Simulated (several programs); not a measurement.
## CaZn2As2 (P-3m1) from semi-empirical methods to plane-wave DFT

CaZn2As2 (started from an entry of an open crystallographic database), relaxed with r2SCAN in the unnamed code, was computed with several methods. The symmetry is P-3m1 (No. 164, trigonal); a = 4.147 Å, c = 6.988 Å in the conventional setting, 20.82 Å³ an atom. Ca has 6 As at 3.00 Å; Zn has 4 As at 2.51–2.59 Å; As has 4 Zn at 2.51–2.59 Å and 3 Ca at 3.00 Å. Calculated for a static, non-magnetic cell.

```cif
data_structure
_symmetry_space_group_name_H-M 'P 1'
_symmetry_Int_Tables_number 1
_cell_length_a 4.1471
_cell_length_b 4.1471
_cell_length_c 6.9877
_cell_angle_alpha 90.000
_cell_angle_beta 90.000
_cell_angle_gamma 120.000
_cell_volume 104.08
loop_
_atom_site_label
_atom_site_type_symbol
_atom_site_fract_x
_atom_site_fract_y
_atom_site_fract_z
_atom_site_occupancy
Ca1 Ca 0.00000 0.00000 0.00000 1
Zn1 Zn 0.33333 0.66667 0.63075 1
Zn2 Zn 0.66667 0.33333 0.36925 1
As1 As 0.33333 0.66667 0.25954 1
As2 As 0.66667 0.33333 0.74046 1
```

Gaps and times are for a single point on this cell; volume and bulk modulus come from each method's own relaxation or energy curve at fixed shape, which is too stiff where a cell has free coordinates or axes. Times are rough, from shared hosts (AMD EPYC 7R13 Processor; Arm Neoverse V1; NVIDIA H100 80GB HBM3), and each method has its own mesh and cell size. A dagger marks a closed or tiny gap in a crystal that DFT finds insulating: a failure of the method or a wrong SCF state. A double dagger marks a value from a curve with shape and coordinates held. A star marks a curve whose lowest point is an end point. PM7 (MOPAC), GFN1-xTB (tblite), GFN2-xTB (tblite) treat a cluster of cells at its zone centre, which samples few k points: where these miss a band edge, the gap comes out too large for that reason alone. Gaps from k meshes are read at a limited set of points (mesh, symmetry points, PBE's band edges), so each method's own least gap may be somewhat smaller. xTB and the PM methods were fitted mostly to molecules, and can miss a solid's gap by electronvolts. Minimal bases can be far off for gaps. Times of the plane-wave rungs are withheld (a dash), since they come from other jobs, hosts and meshes; the meshes of hybrids and Hartree-Fock don't converge their gaps to the digits shown. GLLB-SC's gap includes the derivative discontinuity. d marks a direct gap, i an indirect one (no mark: not told apart), a dash a value that wasn't computed or didn't pass its checks.

```tsv
method	kind	gap (eV)	own volume (Å³/atom)	bulk modulus (GPa)	atoms computed	processor time
PBEsol	semilocal	–	20.30	–	5	–
light PBE (260 eV, its own mesh)	light plane-wave	0.50 d	–	–	5	2.9 s
GFN1-xTB (tblite)	tight binding	0.12†	–	–	cluster	–
LDA	semilocal	0.30 d	19.53	–	5	–
GFN2-xTB (tblite)	tight binding	0.00†	–	–	cluster	–
PBE/SZV (CP2K)	small basis	0.99 d	22.78*‡	–	5	–
PBE+SOC	semilocal	0.36 d	–	–	5	–
PBE	semilocal	0.45 d	21.35	61‡	5	–
HSE06	hybrid	1.28 d	–	–	5	–
r2SCANh	hybrid	1.38 d	–	–	5	–
PBE0	hybrid	1.89 d	–	–	5	–
PBE/DZVP (CP2K)	small basis	0.50 d	21.66‡	63‡	5	–
r2SCAN	semilocal	0.87 d	20.82	69‡	5	–
GLLB-SC (GPAW)	model potential	0.75	–	–	5	–
PM7 (MOPAC)	semi-empirical	2.05	–	–	cluster	–
DDH-PBE0	hybrid	0.87 d	–	–	5	–
```

Against HSE06 (1.28 eV) and with closed or daggered gaps left aside, the nearest gap at the points sampled is that of r2SCANh (+0.10 eV) and the farthest that of LDA (-0.98 eV). HSE06 is only a yardstick of convenience, and nearness to it can be luck.

Volumes against r2SCAN's: PBEsol -2.5 %, LDA -6.2 %, PBE +2.6 %.

Only the rows marked +SOC include spin-orbit coupling.
